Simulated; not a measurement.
## Zr2SN2: the gap against volume

Zr2SN2, P-3m1, a = 3.618 Å, c = 6.439 Å. The structure is a COD entry; whether it is the stable form wasn't checked. The program: r2SCAN, PAW, 500 eV, Γ-centred 9×9×4 mesh on 5 atoms, Gaussian smearing 0.02 eV; no spin polarisation. Shape and atoms are relaxed at each volume; x = ln(V/V0) with V0 = 14.595 Å³/atom. The gap is read at the mesh points alone.

| x | gap y (eV) |
| --- | --- |
| -0.0619 | 0.910 |
| -0.0305 | 0.902 |
| 0.0000 | 0.892 |
| 0.0296 | 0.883 |
| 0.0583 | ? |

**Question.** Fit a straight line to the other rows, give the volume deformation potential of the gap and its pressure coefficient, and predict the missing gap. B0 = 167.5 GPa.

**Answer.** Means x = -0.01570, y = 0.89675; Σ(Δx)² = 0.004652, ΣΔxΔy = -0.001387; the slope is their ratio. y = 0.8921 − 0.2982 x. The slope is the deformation potential a = dE_g/d ln V = -0.30 eV, and dE_g/dP = −a/B0 = 1.78 meV/GPa. With a term in x² added, the coefficient of x becomes -0.3119, 5 % more, which shows how far this figure hangs on the form. At x = 0.0583 the fit asked for gives 0.875 eV. The run gave 0.872 eV, so the fit is 0.003 eV too high, small in itself but 8 % of the span of the series.

An odd mesh misses points on the zone edge, so a gap read on it can be too wide. Semilocal functionals give gaps under the measured ones; changes of the gap mostly carry over better.

Wall time of the runs with 5 atoms in the input, where recorded: r2SCAN cell relaxation, 22 s; r2SCAN fixed-volume relaxation (4 runs), 23 to 33 s each. They ran on one thread (processor not recorded). Launch command: `dft run input.yaml --threads 1 --pin off --max-ram 2560MiB --backend cpu --events-out ev --progress --plain --runs-dir out`. This isn't a like-for-like benchmark. The program was a development build.
